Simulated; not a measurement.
# CuRhO2 (R-3m) under strain

CuRhO2 (R-3m) from a database structure, relaxed with r2SCAN in a PAW code. Space group R-3m (No. 166), trigonal; a = 3.085 Å, c = 17.023 Å in the conventional setting, 11.70 Å³ an atom. Cu has 2 O at 1.83 Å; Rh has 6 O at 2.05 Å; O has 1 Cu at 1.83 Å and 3 Rh at 2.05 Å.

The axes x, y and z are those of this cell:
```yaml
crystal:
  lattice:
    - [1.54275, 0.89071, 5.67430]
    - [-1.54275, 0.89071, 5.67430]
    - [0.00000, -1.78141, 5.67430]
  atoms:
    - { symbol: Cu, position: [0.00000, 0.00000, 0.00000] }
    - { symbol: Rh, position: [0.50000, 0.50000, 0.50000] }
    - { symbol: O, position: [0.89276, 0.89276, 0.89276] }
    - { symbol: O, position: [0.10724, 0.10724, 0.10724] }
```

Unstrained: The PBE gap is indirect, 0.688 eV (k = (-0.005, 0.359, -0.365) to k = (0.096, 0.422, 0.422)), below the direct gap of 1.043 eV at k = (0.096, 0.422, 0.422). With r2SCAN the valence top lies at k = (-0.005, 0.359, -0.365) and the conduction bottom at k = (0.096, 0.422, 0.422), 0.994 eV higher; the smallest vertical gap, at k = (0.100, 0.400, 0.400), is 1.477 eV. The HSE06 gap is indirect, 2.252 eV (k = (-0.005, 0.359, -0.365) to k = (0.096, 0.422, 0.422)), below the direct gap of 3.002 eV at k = (0.100, 0.400, 0.400). Meshes: PBE 10×10×10, r2SCAN 10×10×10, HSE06 6×6×6. Strains are changes of length per length. After each strain the atoms were relaxed again with r2SCAN in this cell and within any symmetry left, so distortions that break it or need a larger cell weren't tested; points keep the names that they have in the unstrained zone. The values are computed, spin-unpolarised, and not measurements.

Changes of the least gap in eV (an overlap counts as a negative gap):
```tsv
strain	volume change (%)	space group	PBE	r2SCAN	HSE06	energy rise, r2SCAN (meV/atom)
uniaxial -2.08 % along x	-2.1	C2/m	-0.014	-0.012	-0.009	3.8
isotropic -0.52 % on every length	-1.6	R-3m	+0.024	+0.024	+0.023	1.8
uniaxial -4.86 % along z	-4.9	R-3m	+0.093	+0.078	+0.066	40.1
isotropic +0.42 % on every length	+1.3	R-3m	-0.019	-0.018	-0.018	1.1
```

Uniaxial -2.08 % along x, other directions held. HSE06: the gap goes from 2.252 to 2.243 eV (-0.009 eV); the edges go from (-0.005, 0.359, -0.365) → (0.096, 0.422, 0.422) to (0.042, 0.406, -0.323) → (0.424, 0.424, 0.096). Stress change with r2SCAN, compression positive: xx +5.07, yy +2.42, zz +3.53, yz -0.14 GPa.

Isotropic -0.52 % on every length. HSE06: the gap goes from 2.252 to 2.275 eV (+0.023 eV). Stress change with r2SCAN, compression positive: xx +2.74, yy +2.74, zz +4.04 GPa. For HSE06, dE_g/d ln V = -1.5 eV over this step.

Uniaxial -4.86 % along z, other directions held. HSE06: the gap goes from 2.252 to 2.319 eV (+0.066 eV). Stress change with r2SCAN, compression positive: xx +9.52, yy +9.52, zz +23.46 GPa.

Isotropic +0.42 % on every length. HSE06: the gap goes from 2.252 to 2.235 eV (-0.018 eV). Stress change with r2SCAN, compression positive: xx -2.06, yy -2.06, zz -3.03 GPa. For HSE06, dE_g/d ln V = -1.4 eV over this step.

The runs are scalar-relativistic, without spin-orbit coupling.

Where an edge lies off the special points, it is a point of the mesh or the k point where a search put PBE's edge or least direct gap, reused for the other functionals, whose own edges may lie a little apart.

Coordinates of k points refer to the reciprocal vectors of the primitive cell of the runs.

Wall time of the runs with 4 atoms in the input: PBE single point (5 runs), 2.1 to 5.4 s each; r2SCAN single point (5 runs), 5.1 to 15 s each; HSE06 single point (5 runs), 74 to 93 s each. They ran on 4 threads of Arm Neoverse V2. Launch command: `dft run input.yaml --threads 4 --pin off --max-ram 4608MiB --backend cpu --events-out ev --progress --plain --runs-dir out`. This isn't a like-for-like benchmark. The hosts were shared, so the times are rough. The program was a development build.
